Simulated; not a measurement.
The system is CrAgO2.

```xyz
4
Lattice="1.4925 0.8617 6.1700 -1.4925 0.8617 6.1700 0.0000 -1.7234 6.1700" Properties=species:S:1:pos:R:3 pbc="T T T"
Ag    0.0000    0.0000    0.0000
Cr    0.0000    0.0000    9.2550
O     0.0000    0.0000   16.4387
O     0.0000    0.0000    2.0713
```

Base run:

```yaml
Program: an electronic-structure code
Functional: PBE
Potentials_or_basis: built-in PAW
Cutoff: "420 eV (not typed: the program's choice for these potentials)"
k_mesh: 10 × 10 × 10
Occupations: fermi-dirac, width 0.05 eV
Spin: no spin polarisation
```

Its results: band gap on the k mesh none (metal or under the smearing width); pressure -2.8 GPa; largest force 0.411 eV/Å.

Q: The run is repeated on the same cell with these changes: spin from no spin polarisation to collinear spin, random start. What comes out?

A: Band gap on the k mesh 0.62 eV, indirect (least direct gap 0.97 eV); pressure 4.2 GPa; net moment 3.00 μB per cell; site moments Ag +0.02; Cr +2.40; O +0.01 μB; largest force 0.596 eV/Å.

Caveats: an odd number of electrons without spin polarisation forces a metal (some runs); a magnetic or distorted state may lie lower (some runs); semilocal functionals often make such compounds metallic where correlation or magnetic order opens a gap, which also shifts bond lengths (some runs); a cell with one magnetic atom can't hold antiferromagnetic order, which such compounds often take (some runs).

A k mesh can miss the band edges.

Run times: of two timed runs behind this (PBE single point; inputs of 4 atoms), the shorter needed 8.1 s of wall time and the longer 25 s, on 2 threads of AMD EPYC 7571. Launch command: `dft run input.yaml --threads 2 --pin off --max-ram 5632MiB --backend cpu --events-out ev --progress --plain --runs-dir out`. The hosts were shared, so the times are rough. The program was a development build.
